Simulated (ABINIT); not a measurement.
# SiO2 (P3_121) in ABINIT: a series of runs

Aim: see how the results for SiO2 move with the level of theory and the settings. Levels: PBEsol, r2SCAN. Tasks: band structure.

All numbers are computed with ABINIT 10.8.3 (patched build); they aren't measurements. Logs are shortened: lines on timing, memory, paths and dates and some standing lists are left out, and cuts for length are marked. The log counts tension as positive stress, the text compression.

## Step 1: Starting point

Symmetry: P3_121, No. 152, trigonal system. Conventional cell: a = 4.915 Å, b = 4.915 Å, c = 5.431 Å, α = 90.00°, β = 90.00°, γ = 120.00°. Around Si (site symmetry 2) lie 4 O at 1.61 to 1.62 Å. O (site symmetry 1) is surrounded by 2 Si at 1.61 to 1.62 Å.

The cell comes from a database or a generator and needn't be the stable form of this composition.

## Step 2: Band structure, PBEsol

run.abi reads:

```
# Datasets: ground state, then fixed potential
ndtset 2

# Pseudopotentials
pp_dirpath "./"
pseudos "Si.GGA_PBE-JTH.xml, O.GGA_PBE-JTH.xml"

# Structure
acell 4.9149661767 4.9149661768 5.43130114 Angstrom
rprim
     1.0000000000     0.0000000000     0.0000000000
    -0.5000000000     0.8660254038     0.0000000000
     0.0000000000     0.0000000000     1.0000000000
ntypat 2
znucl 14 8
natom 9
typat 1 1 1 2 2 2 2 2 2
xred
     0.4689114100     0.0000000000     0.3333333333
     0.0000000000     0.4689114100     0.6666666667
     0.5310885900     0.5310885900     0.0000000000
     0.8558288200     0.5866057100     0.8817756867
     0.7307768900     0.1441711800     0.5484423533
     0.4133942900     0.2692231100     0.2151090200
     0.1441711800     0.7307768900     0.4515576467
     0.5866057100     0.8558288200     0.1182243133
     0.2692231100     0.4133942900     0.7848909800

# Plane-wave basis
ecut 23.0
pawecutdg 45.0
pawxcdev 0
pawovlp 30

# Exchange and correlation
ixc -116133

# Bands and occupations
occopt 3
tsmear 0.05 eV

# SCF cycle
nstep 100

# Output
iomode 3
prtwf 0
prteig 0
prtebands 0
prtden1 1

# Dataset 1
kptopt1 1
ngkpt1 6 6 5
nshiftk1 1
shiftk1 0.0 0.0 0.0
nband1 30
tolvrs1 1.0e-9

# Dataset 2: bands along G-M-K-G-A-L-H-A
iscf2 -2
getden2 1
nband2 36
nbdbuf2 4
tolwfr2 1.0e-11
kptopt2 -7
ndivsm2 5
prteig2 1
kptbounds2
     0.0000000000     0.0000000000     0.0000000000
     0.5000000000     0.0000000000     0.0000000000
     0.3333333333     0.3333333333     0.0000000000
     0.0000000000     0.0000000000     0.0000000000
     0.0000000000     0.0000000000     0.5000000000
     0.5000000000     0.0000000000     0.5000000000
     0.3333333333     0.3333333333     0.5000000000
     0.0000000000     0.0000000000     0.5000000000
```

Potentials or basis: JTH PAW PBE v2.0.

The run is started by

```sh
> abinit run.abi > log 2>&1
```

run.abo:

```text
.Version 10.8.3 of ABINIT
 DATASET    1 : space group P3_1 2 1 (#152); Bravais hP (primitive hexag.)
================================================================================
 Values of the parameters that define the memory need for DATASET  1.
     intxc =       0    ionmov =       0      iscf =      17    lmnmax =       8
     lnmax =       4     mgfft =      48  mpssoang =       2    mqgrid =    3100
     natom =       9  nloc_mem =       2    nspden =       1   nspinor =       1
    nsppol =       1      nsym =       6    n1xccc =       1    ntypat =       2
    occopt =       3   xclevel =       2
       mpw =        4074          nfft =       97200          nkpt =          27
 PAW method is used; the additional fine FFT grid is defined by:
   mgfftf=        64    nfftf =    230400
================================================================================
================================================================================

 DATASET    2 : space group P3_1 2 1 (#152); Bravais hP (primitive hexag.)
================================================================================
 Values of the parameters that define the memory need for DATASET  2.
     intxc =       0    ionmov =       0      iscf =      -2    lmnmax =       8
     lnmax =       4     mgfft =      48  mpssoang =       2    mqgrid =    3100
     natom =       9  nloc_mem =       2    nspden =       1   nspinor =       1
    nsppol =       1      nsym =       6    n1xccc =       1    ntypat =       2
    occopt =       3   xclevel =       2
       mpw =        4064          nfft =       97200          nkpt =          56
 PAW method is used; the additional fine FFT grid is defined by:
   mgfftf=        64    nfftf =    230400
================================================================================
================================================================================

--------------------------------------------------------------------------------
------------- Echo of variables that govern the present computation ------------
--------------------------------------------------------------------------------
 -outvars: echo values of preprocessed input variables --------
            acell      9.2879399921E+00  9.2879399923E+00  1.0263671662E+01 Bohr
              amu      2.80855000E+01  1.59994000E+01
             ecut      2.30000000E+01 Hartree
           getden1          0
           getden2          1
             iscf1         17
             iscf2         -2
                       outvar_i_n : Printing only first  50 k-points.
              ixc     -116133
           jdtset        1    2
                       outvar_i_n : Printing only first  50 k-points.
           kptopt1          1
           kptopt2         -7
         kptrlatt        6    0    0      0    6    0      0    0    5
          kptrlen1     5.13183583E+01
          kptrlen2     3.00000000E+01
            natom           9
            nband1         30
            nband2         36
           nbdbuf1          0
           nbdbuf2          4
           ndtset           2
           ndivsm1          0
           ndivsm2          5
            ngfft          45      45      48
          ngfftdg          60      60      64
             nkpt1         27
             nkpt2         56
            nstep         100
             nsym           6
           ntypat           2
           occopt           3
        pawecutdg      4.50000000E+01 Hartree
          pawovlp      3.0000000000E+01
         pawxcdev           0
        prtebands           0
           prteig1          0
           prteig2          1
            prtwf           0
            rprim      1.0000000000E+00  0.0000000000E+00  0.0000000000E+00
                      -5.0000000000E-01  8.6602540380E-01  0.0000000000E+00
                       0.0000000000E+00  0.0000000000E+00  1.0000000000E+00
           shiftk1     0.00000000E+00  0.00000000E+00  0.00000000E+00
           shiftk2     5.00000000E-01  5.00000000E-01  5.00000000E-01
          spgroup         152
           tolvrs1     1.00000000E-09
           tolvrs2     0.00000000E+00
[... 1026 lines left out ...]
- [  8.5583E-01,   5.8661E-01,   8.8178E-01,  O]
- [  7.3078E-01,   1.4417E-01,   5.4844E-01,  O]
- [  4.1339E-01,   2.6922E-01,   2.1511E-01,  O]
- [  1.4417E-01,   7.3078E-01,   4.5156E-01,  O]
- [  5.8661E-01,   8.5583E-01,   1.1822E-01,  O]
- [  2.6922E-01,   4.1339E-01,   7.8489E-01,  O]
cartesian_forces: null
force_length_stats: {min: null, max: null, mean: null, }
...

 Integrated electronic density in atomic spheres:
 ------------------------------------------------
 Atom  Sphere_radius  Integrated_density
    1        1.90945          1.99040183
    2        1.90945          1.99040183
    3        1.90945          2.00187464
    4        1.41465          4.71859809
    5        1.41465          4.72171506
    6        1.41465          4.72449356
    7        1.41465          4.72171506
    8        1.41465          4.71859809
    9        1.41465          4.72449356

================================================================================

 ----iterations are completed or convergence reached----

 Mean square residual over all n,k,spin=   69.110E-13; max=  99.981E-13
 reduced coordinates (array xred) for    9 atoms
       0.468911410000     -0.000000000000      0.333333333333
      -0.000000000000      0.468911410000      0.666666666667
       0.531088590000      0.531088590000     -0.000000000000
       0.855828820000      0.586605710000      0.881775686667
       0.730776890000      0.144171180000      0.548442353333
       0.413394290000      0.269223110000      0.215109020000
       0.144171180000      0.730776890000      0.451557646667
       0.586605710000      0.855828820000      0.118224313333
       0.269223110000      0.413394290000      0.784890980000

 cartesian coordinates (angstrom) at end:
    1      2.30468372001871    -0.00000000000000     1.81043371333333
    2     -1.15234186003280     1.99591464930110     3.62086742666667
    3      1.30514122831409     2.26057091862547    -0.00000000000000
    4      2.76479609146120     2.49687873867831     4.78918929221695
    5      3.23744546037934     0.61366254698094     2.97875557888362
    6      1.37020771315946     1.14594428226731     1.16832186555028
    7     -1.08727537521362     3.11054128565926     2.45254556111638
    8      0.77996237199376     3.64282302094562     0.64211184778305
    9      0.30731300311986     1.75960682924825     4.26297927444972
 length scales=  9.287939992063  9.287939992252 10.263671661931 bohr
              =  4.914966176700  4.914966176800  5.431301140000 angstroms
 Eigenvalues (hartree) for nkpt=  56  k points:
 kpt#   1, nband= 36, wtk=  1.00000, kpt=  0.0000  0.0000  0.0000 (reduced coord)
  -0.67698   -0.62053   -0.62052   -0.59608   -0.59498   -0.59498   -0.26933   -0.26932
  -0.16556   -0.16382   -0.15771   -0.15771   -0.07412   -0.07412   -0.06427   -0.05619
  -0.01973   -0.01973   -0.01873   -0.00253   -0.00253    0.00887    0.02298    0.02298
   0.24792    0.36994    0.36994    0.38767    0.38767    0.43171    0.45760    0.47904
   0.49300    0.49300    0.51652    0.51652
 kpt#   2, nband= 36, wtk=  1.00000, kpt=  0.0556  0.0000  0.0000 (reduced coord)
  -0.67664   -0.62089   -0.62047   -0.59625   -0.59506   -0.59497   -0.26949   -0.26854
  -0.16574   -0.16377   -0.15829   -0.15700   -0.07495   -0.07387   -0.06414   -0.05515
  -0.02098   -0.01982   -0.01885   -0.00285   -0.00254    0.00837    0.02330    0.02341
   0.24978    0.36978    0.37017    0.38754    0.38830    0.43257    0.45582    0.47826
   0.49108    0.49162    0.51838    0.51923
 kpt#   3, nband= 36, wtk=  1.00000, kpt=  0.1111  0.0000  0.0000 (reduced coord)
  -0.67562   -0.62200   -0.62030   -0.59666   -0.59530   -0.59499   -0.26997   -0.26623
  -0.16611   -0.16376   -0.15992   -0.15504   -0.07685   -0.07310   -0.06379   -0.05267
  -0.02456   -0.02016   -0.01912   -0.00368   -0.00252    0.00708    0.02407    0.02458
   0.25519    0.36945    0.37078    0.38755    0.39014    0.43444    0.45092    0.47596
[... 305 lines left out ...]
   0.32320    0.32418    0.36317    0.38634    0.38649    0.42026    0.44575    0.45456
   0.46694    0.50096    0.50231    0.53114
 kpt#  55, nband= 36, wtk=  1.00000, kpt=  0.0333  0.0333  0.5000 (reduced coord)
  -0.65967   -0.65940   -0.59706   -0.59651   -0.59588   -0.59420   -0.30871   -0.19718
  -0.19639   -0.17050   -0.17042   -0.13652   -0.06673   -0.06654   -0.06279   -0.04033
  -0.03997   -0.03095   -0.03067   -0.02117   -0.00918    0.02569    0.02601    0.03078
   0.32076    0.32100    0.36091    0.38558    0.38561    0.42123    0.45162    0.45544
   0.46301    0.50590    0.50593    0.53412
 kpt#  56, nband= 36, wtk=  1.00000, kpt=  0.0000  0.0000  0.5000 (reduced coord)
  -0.65978   -0.65978   -0.59699   -0.59587   -0.59586   -0.59412   -0.30966   -0.19611
  -0.19611   -0.17113   -0.17113   -0.13627   -0.06580   -0.06580   -0.06313   -0.03910
  -0.03910   -0.03229   -0.03229   -0.02175   -0.00954    0.02629    0.02629    0.03102
   0.31993    0.31993    0.36011    0.38533    0.38533    0.42165    0.45575    0.45575
   0.45951    0.50743    0.50743    0.53521

== END DATASET(S) ==============================================================
================================================================================

 -outvars: echo values of variables after computation  --------
            acell      9.2879399921E+00  9.2879399923E+00  1.0263671662E+01 Bohr
           etotal1    -1.0899945798E+02
            fcart1     2.3970121624E-04  2.8156464046E-15 -2.4062121581E-20
                      -1.1985060812E-04  2.0758734257E-04 -2.4093381611E-20
                      -1.1985060812E-04 -2.0758734257E-04 -2.4093381611E-20
                      -9.4171422634E-05  9.1225455740E-04  5.1558460430E-04
                       8.3712133278E-04 -3.7457243438E-04  5.1558460430E-04
                      -7.4294991014E-04 -5.3768212302E-04  5.1558460430E-04
                      -7.4294991014E-04  5.3768212300E-04 -5.1558460430E-04
                       8.3712133278E-04  3.7457243440E-04 -5.1558460430E-04
                      -9.4171422634E-05 -9.1225455740E-04 -5.1558460430E-04
            rprim      1.0000000000E+00  0.0000000000E+00  0.0000000000E+00
                      -5.0000000000E-01  8.6602540380E-01  0.0000000000E+00
                       0.0000000000E+00  0.0000000000E+00  1.0000000000E+00
           strten1    -3.2706570835E-05 -3.2706571094E-05 -2.2183680996E-05
                       0.0000000000E+00  0.0000000000E+00  3.9651636124E-14
           xangst      2.3046837200E+00 -2.3628241407E-16  1.8104337133E+00
                      -1.1523418600E+00  1.9959146493E+00  3.6208674267E+00
                       1.3051412283E+00  2.2605709186E+00 -4.5224666845E-16
                       2.7647960915E+00  2.4968787387E+00  4.7891892922E+00
                       3.2374454604E+00  6.1366254698E-01  2.9787555789E+00
                       1.3702077132E+00  1.1459442823E+00  1.1683218656E+00
                      -1.0872753752E+00  3.1105412857E+00  2.4525455611E+00
                       7.7996237199E-01  3.6428230209E+00  6.4211184778E-01
                       3.0731300312E-01  1.7596068292E+00  4.2629792744E+00
             xred      4.6891141000E-01 -5.5511151231E-17  3.3333333333E-01
                      -9.0932435144E-17  4.6891141000E-01  6.6666666667E-01
                       5.3108859000E-01  5.3108859000E-01 -8.3266726847E-17
                       8.5582882000E-01  5.8660571000E-01  8.8177568667E-01
                       7.3077689000E-01  1.4417118000E-01  5.4844235333E-01
                       4.1339429000E-01  2.6922311000E-01  2.1510902000E-01
                       1.4417118000E-01  7.3077689000E-01  4.5155764667E-01
                       5.8660571000E-01  8.5582882000E-01  1.1822431333E-01
                       2.6922311000E-01  4.1339429000E-01  7.8489098000E-01
 Calculation completed.
```

Wall time 10 min (1 thread of Arm Neoverse V2, shared host); peak memory 0.28 GiB.

What came out:

```
Free energy             : -2966.0264 eV
Pressure                : 0.9 GPa
Largest force           : 0.054 eV/Å
Band gap on the k mesh  : 5.81 eV, indirect (least direct gap 6.12 eV)
Band gap along the path : 5.81 eV, indirect (least direct gap 6.11 eV)
```

Forces on the atoms (eV/Å):
```
Si   0.012  0.000  0.000
Si  -0.006  0.011  0.000
Si  -0.006 -0.011  0.000
O   -0.005  0.047  0.027
O    0.043 -0.019  0.027
O   -0.038 -0.028  0.027
O   -0.038  0.028 -0.027
O    0.043  0.019 -0.027
O   -0.005 -0.047 -0.027
```

Stress tensor (GPa, compression positive):
```
0.96 0.00 0.00
0.00 0.96 0.00
0.00 0.00 0.65
```

Levels at the corners of the path, in eV from the valence-band top:
| point | band 20 | band 21 | band 22 | band 23 | band 24 | band 25 | band 26 | band 27 | band 28 | band 29 |
| --- | --- | --- | --- | --- | --- | --- | --- | --- | --- | --- |
| Γ | -1.00 | -1.00 | -0.69 | -0.31 | -0.31 | 5.81 | 9.13 | 9.13 | 9.62 | 9.62 |
| M | -1.10 | -1.02 | -0.77 | -0.27 | -0.04 | 8.07 | 8.84 | 9.52 | 9.55 | 10.40 |
| K | -1.21 | -1.21 | -0.43 | -0.43 | 0.00 | 8.74 | 8.74 | 9.26 | 10.26 | 10.38 |
| Γ | -1.00 | -1.00 | -0.69 | -0.31 | -0.31 | 5.81 | 9.13 | 9.13 | 9.62 | 9.62 |
| A | -1.53 | -1.19 | -0.22 | -0.22 | -0.09 | 7.77 | 7.77 | 8.87 | 9.55 | 9.55 |
| L | -1.14 | -0.88 | -0.84 | -0.59 | -0.18 | 8.70 | 9.19 | 9.50 | 9.67 | 10.06 |
| H | -0.93 | -0.93 | -0.76 | -0.58 | -0.58 | 8.79 | 9.61 | 9.61 | 9.91 | 9.91 |
| A | -1.53 | -1.19 | -0.22 | -0.22 | -0.09 | 7.77 | 7.77 | 8.87 | 9.55 | 9.55 |

Caveat: the PAW data sets were made with another functional, which shifts forces and pressure a little; the atomic spheres overlap. PBEsol gaps usually lie below the measured ones, often by a third to a half.

## Step 3: Band structure, r2SCAN

Changes to run.abi since step 2:

```diff
@@ -29,5 +29,4 @@
 # Plane-wave basis
-ecut 23.0
-pawecutdg 45.0
-pawxcdev 0
+ecut 28.0
+pawecutdg 50.0
 pawovlp 30
@@ -35,3 +34,5 @@
 # Exchange and correlation
-ixc -116133
+ixc -497498
+usekden 1
+pawxcdev 0
 
@@ -50,2 +51,3 @@
 prtden1 1
+prtkden1 1
 
@@ -53,3 +55,3 @@
 kptopt1 1
-ngkpt1 6 6 5
+ngkpt1 4 4 3
 nshiftk1 1
@@ -57,3 +59,3 @@
 nband1 30
-tolvrs1 1.0e-9
+tolvrs1 1.0e-7
 
@@ -62,2 +64,3 @@
 getden2 1
+getkden2 1
 nband2 36
```

Potentials or basis: JTH PAW PBE v2.0.

The run is started by

```sh
> abinit run.abi > log 2>&1
```

It took 38 min on 1 thread of Arm Neoverse V2, shared host; peak memory 0.39 GiB.

Results (log left out):

```
Free energy             : -2785.5889 eV
Pressure                : -2.4 GPa
Largest force           : 0.134 eV/Å
Band gap on the k mesh  : 6.62 eV, indirect (least direct gap 6.90 eV)
Band gap along the path : 6.60 eV, indirect (least direct gap 6.89 eV)
```

Forces in eV/Å, atoms in the order of the input:
```
Si  -0.003  0.000  0.000
Si   0.001 -0.002  0.000
Si   0.001  0.002  0.000
O   -0.078 -0.092 -0.058
O   -0.041  0.113 -0.058
O    0.118 -0.022 -0.058
O    0.118  0.022  0.058
O   -0.041 -0.113  0.058
O   -0.078  0.092  0.058
```

Stress tensor (GPa, compression positive):
```
-2.29  0.00  0.00
 0.00 -2.29  0.00
 0.00  0.00 -2.65
```

Levels at the corners of the path, in eV from the valence-band top:
```csv
point,band 20,band 21,band 22,band 23,band 24,band 25,band 26,band 27,band 28,band 29
Γ,-1.01,-1.01,-0.70,-0.30,-0.30,6.60,10.09,10.09,10.62,10.62
M,-1.11,-1.02,-0.78,-0.27,-0.04,8.97,9.71,10.52,10.54,11.36
K,-1.22,-1.22,-0.44,-0.44,0.00,9.64,9.64,10.18,11.34,11.38
Γ,-1.01,-1.01,-0.70,-0.30,-0.30,6.60,10.09,10.09,10.62,10.62
A,-1.52,-1.20,-0.22,-0.22,-0.09,8.60,8.60,9.75,10.63,10.63
L,-1.14,-0.88,-0.84,-0.60,-0.18,9.78,10.20,10.35,10.55,10.95
H,-0.94,-0.94,-0.76,-0.58,-0.58,9.91,10.53,10.53,10.90,10.90
A,-1.52,-1.20,-0.22,-0.22,-0.09,8.60,8.60,9.75,10.63,10.63
```

Caveat: totals of a meta-GGA on PAW files have another zero than those of a GGA; the PAW data sets were made with another functional, which shifts forces and pressure a little; the atomic spheres overlap.
